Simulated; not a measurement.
Density of states of Bi2Te2S (R-3m, a = 4.298 Å, b = 4.298 Å, c = 31.767 Å, α = 90.00°, β = 90.00°, γ = 120.00°), in states per eV and primitive cell, averaged over bins of 0.5 eV. Theory: DFT PBE, scalar-relativistic, plane waves, PAW.

Cutoff 420 eV; k points 9×9×9 on the computed 5-atom cell (Γ-centred); Gaussian smearing, width 0.02 eV; no spin polarisation.

The cell is relaxed at this level. The states (both spins) are summed by tetrahedra on a 14×14×14 mesh at the self-consistent density. Energies are bin centres; the table starts no lower than −8 eV and ends at 6 eV, or lower where the solved bands end.

The gap is 0.60 eV at this level, with the zero inside it.

| E − E_F (eV) | total | Te 5p | Bi 6p | S 3p | Bi 6s |
| --- | --- | --- | --- | --- | --- |
| -4.80 | 1.52 | 0.32 | 0.68 | 0.47 | 0.00 |
| -4.30 | 2.00 | 0.43 | 0.85 | 0.66 | 0.01 |
| -3.80 | 2.87 | 0.70 | 1.09 | 0.99 | 0.02 |
| -3.30 | 4.99 | 1.69 | 1.70 | 1.39 | 0.05 |
| -2.80 | 4.23 | 1.73 | 1.25 | 1.06 | 0.05 |
| -2.30 | 4.86 | 2.46 | 1.39 | 0.76 | 0.08 |
| -1.80 | 3.52 | 2.04 | 0.76 | 0.55 | 0.06 |
| -1.30 | 6.25 | 3.66 | 0.64 | 1.68 | 0.13 |
| -0.80 | 5.26 | 3.06 | 0.31 | 1.43 | 0.35 |
| -0.30 | 0.51 | 0.31 | 0.04 | 0.09 | 0.04 |
| 0.20 | 0.00 | 0.00 | 0.00 | 0.00 | 0.00 |
| 0.70 | 0.19 | 0.06 | 0.10 | 0.00 | 0.01 |
| 1.20 | 2.10 | 0.67 | 1.16 | 0.04 | 0.02 |
| 1.70 | 4.40 | 1.45 | 2.49 | 0.07 | 0.02 |
| 2.20 | 4.42 | 1.39 | 2.49 | 0.16 | 0.02 |
| 2.70 | 4.48 | 1.14 | 2.52 | 0.47 | 0.01 |
| 3.20 | 4.96 | 1.05 | 2.60 | 0.90 | 0.01 |

The columns after the total are the main Löwdin projections on the occupied valence shells of the potentials; 2 others are left out. The rest of the total lies in those, in shells that are empty in the free atom, which aren't projected, and between the atoms.

Spin-orbit coupling is left out, which matters for the bands of heavy elements. The cell holds layers, and where no dispersion correction was added their binding is poorly described.

Timing: 4 timed runs behind this (inputs of 2 to 32 atoms) took 10 s to 2.2 min of wall time each, on 1 to 10 threads of Intel Xeon Platinum 8259CL (Skylake/Cascade Lake), where recorded. For example: PBE single point, 2.2 min on one thread. Some hosts were shared, so the times are rough. The program was a development build.
